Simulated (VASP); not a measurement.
Write the native input for VASP 6.6.1 that does the following.

```yaml
Task: relaxation of cell and atoms
Functional: r2SCAN
Dispersion: rVV10
Potentials_or_basis: VASP PAW PBE potentials, release 64 (S, W_sv)
Cutoff: 600 eV
k_mesh: 12 × 12 × 1
Occupations: gaussian, width 0.03 eV
Spin: no spin polarisation
Further_INCAR_settings: ALGO = Normal; EDIFF = 1e-06; IBRION = 2; EDIFFG = -0.01; NSW = 90; ISIF = 3
```

The structure of WS2 lies in POSCAR:

```
WS2
1.0
    3.1800000000      0.0000000000      0.0000000000
   -1.5900000000      2.7539607800      0.0000000000
    0.0000000000      0.0000000000     21.1250000000
S W
2 1
Direct
    0.3333333300      0.6666666700      0.4260355000
    0.3333333300      0.6666666700      0.5739645000
    0.6666666700      0.3333333300      0.5000000000
```

One way to write it, as run:

INCAR

```
ALGO     = Normal         # electronic algorithm
BPARAM   = 11.95        
CPARAM   = 0.0093       
EDIFF    = 1E-6           # SCF threshold, eV
EDIFFG   = -0.01          # ionic threshold
ENCUT    = 600            # plane-wave cutoff, eV
IBRION   = 2              # ionic algorithm
ISIF     = 3              # what is computed and relaxed
ISMEAR   = 0              # smearing method
IVDW_NL  = 2            
KPAR     = 2            
LASPH    = T              # aspherical terms in the spheres
LATTICE_CONSTRAINTS= .TRUE. .TRUE. .FALSE.
LCHARG   = F              # write CHGCAR
LMIXTAU  = T            
LREAL    = F              # projectors in reciprocal space
LUSE_VDW = T            
LWAVE    = F              # write WAVECAR
METAGGA  = R2SCAN         # meta-GGA
NELM     = 120            # most SCF steps
NSW      = 90             # ionic steps
PREC     = Accurate       # precision mode
SIGMA    = 0.03           # smearing width, eV
```

KPOINTS

```
k-points
0
Gamma
  12 12 1
```

Potentials or basis: VASP PAW PBE potentials, release 64 (S, W_sv).

Command:

```sh
$ cat potpaw_PBE.64/S/POTCAR potpaw_PBE.64/W_sv/POTCAR > POTCAR
$ mpirun -np 2 vasp_std > vasp.out
```

Results of the run:

```
Relaxed volume                         : 61.43 Å³/atom
Relaxed cell                           : a = 3.174 Å, b = 3.174 Å, c = 21.125 Å, α = 90.00°, β = 90.00°, γ = 120.00°
Space group after relaxing (to 0.05 Å) : P-6m2 (No. 187)
Energy gained by relaxing              : 0.2 meV/atom
Ionic steps                            : 5
Largest force after relaxing           : 0.007 eV/Å
Band gap on the k mesh                 : 1.96 eV, direct
```

Caveat: the PAW data sets were made with another functional, which shifts forces and pressure a little; spin-orbit coupling is left out, which moves the levels of the heavy elements.

Wall time 37 min on 2 MPI ranks on Intel(R) Xeon(R) 6975P-C (Granite Rapids), with other jobs on the host, peak memory 0.92 GiB a rank.
